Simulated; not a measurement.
## Na₂In₂GeSe₆: field gradients at two levels of theory

Cell: a refined structure from the COD, its atoms then relaxed with PBE in this cell.

```cif
data_Na2In2GeSe6
_symmetry_space_group_name_H-M 'Cc'
_symmetry_Int_Tables_number 9
_cell_length_a 12.7070
_cell_length_b 8.1157
_cell_length_c 12.7600
_cell_angle_alpha 90.000
_cell_angle_beta 108.700
_cell_angle_gamma 90.000
loop_
_atom_site_label
_atom_site_type_symbol
_atom_site_symmetry_multiplicity
_atom_site_Wyckoff_symbol
_atom_site_fract_x
_atom_site_fract_y
_atom_site_fract_z
Na1 Na 4 a 0.2593 0.0770 0.4952
Na3 Na 4 a 0.5436 0.1924 0.3238
In5 In 4 a 0.9125 0.0656 0.4869
In7 In 4 a 0.7256 0.0799 0.6820
Ge Ge 4 a 0.4713 0.2718 0.7402
Se11 Se 4 a 0.0545 0.0036 0.6859
Se13 Se 4 a 0.5508 0.7645 0.4335
Se15 Se 4 a 0.3492 0.2977 0.3697
Se17 Se 4 a 0.7432 0.2260 0.5083
Se19 Se 4 a 0.5099 0.0382 0.6449
Se21 Se 4 a 0.2751 0.2634 0.6978
```

One atom of each set is listed; the run and its k-mesh use a cell of 22 atoms with edges of 7.54, 7.54, 12.76 Å.

First run. The numbers come from a DFT calculation (PBE, plane waves and PAW, scalar-relativistic, 420 eV cutoff, Γ-centred 4×4×3 k-points, Fermi–Dirac smearing 0.02 eV).

```
site  V_zz (10²¹ V/m²)     η
 Na1             -0.70  0.58
 Na3              0.71  0.07
 In5              5.59  0.20
 In7              6.57  0.64
  Ge              1.21  0.70
Se11             -32.5  0.76
Se13             -32.3  0.64
Se15             -27.6  0.56
Se17             -27.7  0.36
Se19             -31.1  0.71
Se21             -31.3  0.82
```

Second run. The same atoms and settings, except that the functional is r2SCAN and the cutoff is 500 eV.

Question: Given the first result, estimate the second.

Answer: 

| site | V_zz | η | change of V_zz |
| --- | --- | --- | --- |
| Na1 | -0.75 | 0.60 | -0.05 |
| Na3 | 0.78 | 0.12 | +0.07 |
| In5 | 5.77 | 0.19 | +0.18 |
| In7 | 6.68 | 0.66 | +0.11 |
| Ge | 1.17 | 0.76 | -0.04 |
| Se11 | -32.4 | 0.81 | +0.10 |
| Se13 | -32.6 | 0.68 | -0.25 |
| Se15 | -27.3 | 0.58 | +0.28 |
| Se17 | -27.4 | 0.36 | +0.30 |
| Se19 | -31.4 | 0.75 | -0.31 |
| Se21 | -31.7 | 0.86 | -0.39 |

The largest change of V_zz is on Se21, from -31.3 to -31.7. In per cent, |V_zz| changes by +6 to +9 on Na, +2 to +3 on In, -3 on Ge, -1 to +1 on Se (all sites that start above 0.5).

Without spin–orbit coupling (the program notes it for In) the gradients can shift by some per cent, and by up to a factor of two, as the program warns.
For the second run: The largest force is 0.3 eV/Å, so the atoms aren't at the calculated equilibrium and relaxing them would move these values.

Timing: of two timed runs behind this (inputs of 22 atoms), the shorter needed 61 s of wall time and the longer 2.4 min, on 4 threads of AMD EPYC 9R45 (Zen 5). Launch command: `dft run input.yaml --threads 4 --pin off --max-ram 8192MiB --backend cpu --events-out ev --progress --plain --runs-dir out`. The hosts were shared, so the times are rough. The program was a development build.
